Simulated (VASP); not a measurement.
Set up this calculation in VASP 6.6.1, as the native input.

| Property | Result |
| --- | --- |
| Task | single point |
| Functional | PBE |
| Potentials or basis | VASP PAW PBE potentials, release 64 (Te, W_sv) |
| Cutoff | 520 eV |
| k mesh | 8 × 8 × 2 |
| Occupations | fermi-dirac, width 0.05 eV |
| Spin | no spin polarisation |
| Dipole correction | no |
| Further INCAR settings | ALGO = Normal; EDIFF = 1e-06; NBANDS = 20 |

The structure of Te2W lies in POSCAR:

```
Te2W
1.0
    3.5605950000      0.0000000000      0.0000000000
   -1.7802980000      3.0835660000      0.0000000000
    0.0000000000      0.0000000000     17.3823900000
Te W
2 1
Direct
    0.3333333333      0.6666666667      0.8968330000
    0.3333333333      0.6666666667      0.1031670000
    0.0000000000      0.0000000000      0.0000000000
```

The input as run:

INCAR

```
SYSTEM = Te2W
PREC = Accurate
ENCUT = 520
EDIFF = 1E-6
ISMEAR = -1
SIGMA = 0.05
LREAL = .FALSE.
LASPH = .TRUE.
NELM = 100
ALGO = Normal
ISIF = 2
LWAVE = .FALSE.
LCHARG = .FALSE.
GGA = PE
NBANDS = 20
```

KPOINTS

```
Automatic mesh
0
G
  8 8 2
  0 0 0
```

Potentials or basis: VASP PAW PBE potentials, release 64 (Te, W_sv).

Command:

```console
$ cat potpaw_PBE.64/Te/POTCAR potpaw_PBE.64/W_sv/POTCAR > POTCAR
$ mpirun -np 1 vasp_std > vasp.out
```

Results of the run:

The largest force is 0.303 eV/Å and the band gap on the k mesh is 1.37 eV, direct.

Caveat: spin-orbit coupling is left out, which moves the levels of the heavy elements.

Wall time 75 s on 1 thread of Intel(R) Xeon(R) Platinum 8488C (Sapphire Rapids) (shared host), peak memory 0.33 GiB.
